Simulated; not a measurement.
A 12-atom cell of ZrO₂ (P1) from a materials database: a relaxation of cell and atoms in a plane-wave code (PBEsol). It starts from a supercell of the PBEsol minimum, slightly strained and with each coordinate displaced at random by about 0.03 Å.

```yaml
crystal:
  lattice:
    - [5.317402901, -0.0091026869, -0.0285311017]
    - [-0.0087450476, 5.0264723434, -0.0384030405]
    - [-0.0275205535, -0.0385577478, 5.087833445]
  atoms:
    - { symbol: Zr, position: [0.0266874485, 0.7334028633, 0.7333952275] }
    - { symbol: Zr, position: [0.5304557049, 0.2779810547, 0.7476020947] }
    - { symbol: Zr, position: [0.959283739, 0.2682771943, 0.2585667664] }
    - { symbol: Zr, position: [0.4679591447, 0.735267571, 0.2427799783] }
    - { symbol: O, position: [0.2374404688, 0.4625849499, 0.5026742122] }
    - { symbol: O, position: [0.364660163, 0.9261746169, 0.6036362199] }
    - { symbol: O, position: [0.8566076947, 0.0716060646, 0.6109912268] }
    - { symbol: O, position: [0.7377258912, 0.5374485184, 0.499538103] }
    - { symbol: O, position: [0.1350527009, 0.9352413899, 0.1026180317] }
    - { symbol: O, position: [0.7774917198, 0.5378117505, 0.0012166843] }
    - { symbol: O, position: [0.631148254, 0.0650888276, 0.1116559871] }
    - { symbol: O, position: [0.2605330079, 0.4682880658, 0.0042107988] }
kpoints:
  mp_grid: { grid: [4, 4, 4] }
hamiltonian:
  xc: pbesol
scf:
  occupations: { method: fermi_dirac, width: 0.05 }
relax:
  f_tol: 0.01
  cell: {}
  max_steps: 120
output:
  write_density: true
  write_potential: true
  elf: true
  volumetric_format: npy
```

The trajectory has 8 recorded frames, each with fractional positions and then forces in eV/Å along x, y and z. The last, and any step after a large change of cell, is solved on a basis re-selected at its cell; pressure is positive in compression.

Step 1: energy 0.0 meV/atom from step 1, largest force component 1.452 eV/Å, pressure -1.83 GPa; a = 5.317 Å, b = 5.027 Å, c = 5.088 Å, α = 90.87°, β = 90.62°, γ = 90.20°
```
Zr 0.0267 0.7334 0.7334     0.824   0.236   1.452
Zr 0.5305 0.2780 0.7476    -0.502  -0.626   0.443
Zr 0.9593 0.2683 0.2586     0.935  -0.601  -1.174
Zr 0.4680 0.7353 0.2428    -0.592   0.104   0.122
O  0.2374 0.4626 0.5027    -0.193  -0.383  -0.167
O  0.3647 0.9262 0.6036     0.075   0.623   0.273
O  0.8566 0.0716 0.6110     0.153  -0.016  -0.093
O  0.7377 0.5374 0.4995    -0.513   0.237  -0.026
O  0.1351 0.9352 0.1026    -0.262   0.276   0.199
O  0.7775 0.5378 0.0012    -0.725  -0.114  -0.187
O  0.6311 0.0651 0.1117     0.136   0.629  -0.366
O  0.2605 0.4683 0.0042     0.664  -0.365  -0.477
```

Step 2: energy -9.6 meV/atom from step 1, largest force component 1.043 eV/Å, pressure +0.39 GPa; a = 5.191 Å, b = 5.104 Å, c = 5.079 Å, α = 89.40°, β = 90.12°, γ = 90.03°
```
Zr 0.0320 0.7314 0.7492    -0.262  -0.012  -0.164
Zr 0.5312 0.2690 0.7433     0.088   0.106   0.010
Zr 0.9643 0.2696 0.2458     0.153   0.196   0.213
Zr 0.4614 0.7428 0.2474     0.541  -0.485   0.248
O  0.2307 0.4586 0.5042     0.189   0.226  -0.110
O  0.3655 0.9319 0.6081    -0.040  -0.233  -0.033
O  0.8673 0.0677 0.6060    -0.167   0.096   0.043
O  0.7401 0.5402 0.4987    -0.482   0.051  -0.110
O  0.1268 0.9367 0.1067     0.166  -0.418  -0.094
O  0.7574 0.5338 0.9972     0.797   0.331   0.064
O  0.6292 0.0717 0.1096     0.059  -0.002  -0.140
O  0.2790 0.4658 0.0026    -1.043   0.144   0.073
```

Task: Estimate where the relaxation ends.

Result:
Step 3: energy -20.5 meV/atom from step 1, largest force component 0.120 eV/Å, pressure +0.37 GPa; a = 5.265 Å, b = 5.046 Å, c = 5.067 Å, α = 90.14°, β = 90.11°, γ = 89.99°
```
Zr 0.0286 0.7350 0.7475     0.043   0.045   0.085
Zr 0.5294 0.2689 0.7470    -0.007  -0.070   0.079
Zr 0.9692 0.2688 0.2478    -0.072  -0.117  -0.075
Zr 0.4692 0.7350 0.2481    -0.080   0.080  -0.089
O  0.2265 0.4658 0.5004     0.115  -0.019   0.049
O  0.3630 0.9339 0.6056     0.033   0.020   0.030
O  0.8634 0.0698 0.6061     0.050  -0.018  -0.013
O  0.7266 0.5385 0.5012     0.120  -0.004   0.011
O  0.1346 0.9318 0.1067    -0.077   0.076  -0.005
O  0.7697 0.5388 0.0015     0.000   0.023  -0.053
O  0.6346 0.0704 0.1057    -0.049  -0.074   0.019
O  0.2703 0.4625 0.0012    -0.076   0.058  -0.036
```

Step 4: energy -21.0 meV/atom from step 1, largest force component 0.017 eV/Å, pressure 0.00 GPa; a = 5.258 Å, b = 5.048 Å, c = 5.074 Å, α = 90.05°, β = 90.03°, γ = 90.01°
```
Zr 0.0299 0.7345 0.7471     0.009  -0.016  -0.002
Zr 0.5299 0.2688 0.7471     0.010   0.017  -0.001
Zr 0.9676 0.2687 0.2471    -0.011   0.016  -0.001
Zr 0.4676 0.7345 0.2472    -0.010  -0.014   0.000
O  0.2306 0.4635 0.4999    -0.002   0.003  -0.003
O  0.3655 0.9319 0.6077    -0.001  -0.003   0.005
O  0.8656 0.0713 0.6076    -0.002   0.002   0.005
O  0.7306 0.5397 0.5000    -0.003  -0.005  -0.005
O  0.1319 0.9319 0.1077     0.002   0.000   0.005
O  0.7669 0.5398 0.0000     0.004  -0.006  -0.005
O  0.6319 0.0713 0.1076     0.002   0.000   0.004
O  0.2669 0.4634 0.9999     0.002   0.006  -0.003
```

Step 5: energy -21.0 meV/atom from step 1, largest force component 0.002 eV/Å, pressure +0.01 GPa; a = 5.259 Å, b = 5.048 Å, c = 5.071 Å, α = 90.05°, β = 90.03°, γ = 90.01°
```
Zr 0.0301 0.7344 0.7470     0.001   0.000   0.000
Zr 0.5302 0.2689 0.7469     0.001   0.000   0.000
Zr 0.9673 0.2688 0.2469     0.000  -0.001  -0.001
Zr 0.4674 0.7344 0.2470     0.000   0.000  -0.001
O  0.2307 0.4634 0.4995     0.000  -0.001   0.001
O  0.3659 0.9316 0.6083    -0.002  -0.002  -0.001
O  0.8659 0.0716 0.6082    -0.001   0.002   0.000
O  0.7307 0.5397 0.4995     0.001   0.001   0.002
O  0.1316 0.9316 0.1083     0.001  -0.002  -0.001
O  0.7669 0.5397 0.9995    -0.001   0.001   0.001
O  0.6315 0.0715 0.1082     0.001   0.002  -0.001
O  0.2668 0.4634 0.9995    -0.001  -0.001   0.001
```

Step 6: energy -20.7 meV/atom from step 1, largest force component 0.002 eV/Å, pressure -0.05 GPa; a = 5.259 Å, b = 5.048 Å, c = 5.071 Å, α = 90.05°, β = 90.03°, γ = 90.01°
```
Zr 0.0301 0.7344 0.7470     0.001   0.000   0.000
Zr 0.5302 0.2689 0.7469     0.000  -0.001  -0.001
Zr 0.9673 0.2688 0.2469     0.000   0.000  -0.001
Zr 0.4674 0.7344 0.2470     0.000  -0.001  -0.001
O  0.2307 0.4634 0.4995     0.001  -0.001   0.001
O  0.3659 0.9316 0.6083    -0.001  -0.001  -0.001
O  0.8659 0.0716 0.6082    -0.001   0.002   0.000
O  0.7307 0.5397 0.4995     0.001   0.001   0.001
O  0.1316 0.9316 0.1083     0.001  -0.002  -0.001
O  0.7669 0.5397 0.9995    -0.001   0.002   0.002
O  0.6315 0.0715 0.1082     0.001   0.002   0.000
O  0.2668 0.4634 0.9995    -0.001  -0.001   0.002
```

Step 7: energy -20.7 meV/atom from step 1, largest force component 0.001 eV/Å, pressure -0.01 GPa; a = 5.257 Å, b = 5.050 Å, c = 5.070 Å, α = 90.01°, β = 90.00°, γ = 90.00°
```
Zr 0.0301 0.7344 0.7469     0.001   0.000   0.000
Zr 0.5301 0.2688 0.7469     0.001   0.000   0.000
Zr 0.9674 0.2688 0.2469    -0.001  -0.001   0.000
Zr 0.4674 0.7344 0.2469    -0.001   0.001   0.000
O  0.2308 0.4634 0.4996     0.000   0.000   0.000
O  0.3659 0.9315 0.6083     0.000   0.000   0.000
O  0.8659 0.0717 0.6083     0.000   0.000   0.000
O  0.7308 0.5398 0.4996     0.000   0.000   0.000
O  0.1316 0.9315 0.1083     0.000   0.000   0.000
O  0.7667 0.5398 0.9996     0.000   0.000   0.000
O  0.6316 0.0717 0.1083     0.000   0.001   0.000
O  0.2667 0.4634 0.9996     0.000   0.000   0.000
```

Step 8: energy -20.7 meV/atom from step 1, largest force component 0.001 eV/Å, pressure -0.01 GPa; a = 5.257 Å, b = 5.050 Å, c = 5.070 Å, α = 90.01°, β = 90.00°, γ = 90.00°
```
Zr 0.0301 0.7344 0.7469     0.001   0.000   0.000
Zr 0.5301 0.2688 0.7469     0.001   0.000   0.000
Zr 0.9674 0.2688 0.2469    -0.001  -0.001   0.000
Zr 0.4674 0.7344 0.2469    -0.001   0.001   0.000
O  0.2308 0.4634 0.4996     0.000   0.000   0.000
O  0.3659 0.9315 0.6083     0.000   0.000   0.000
O  0.8659 0.0717 0.6083     0.000   0.000   0.000
O  0.7308 0.5398 0.4996     0.000   0.000   0.000
O  0.1316 0.9315 0.1083     0.000   0.000   0.000
O  0.7667 0.5398 0.9996     0.000   0.000   0.000
O  0.6316 0.0717 0.1083     0.000   0.001   0.000
O  0.2667 0.4634 0.9996     0.000   0.000   0.000
```

The walk took 6 steps and changed the volume by -1.0 %. The last SCF, on a fresh basis, lies 20.7 meV an atom below the first. At the end: space group Pca2_1 (No. 29), orthorhombic; a = 5.257 Å, b = 5.050 Å, c = 5.070 Å in the conventional setting, 11.22 Å³ an atom. Zr has 7 O at 2.03–2.25 Å; O has 4 Zr at 2.13–2.25 Å; O has 3 Zr at 2.03–2.15 Å.

Wall time 9.5 s on 1 × NVIDIA H100 80GB HBM3 with 2 threads of AMD EPYC 7R13 Processor (Zen 3), with other jobs on the host, load about 3.6 per core; peak host memory 1.3 GiB.

No spin polarisation and no zero-point or thermal motion.
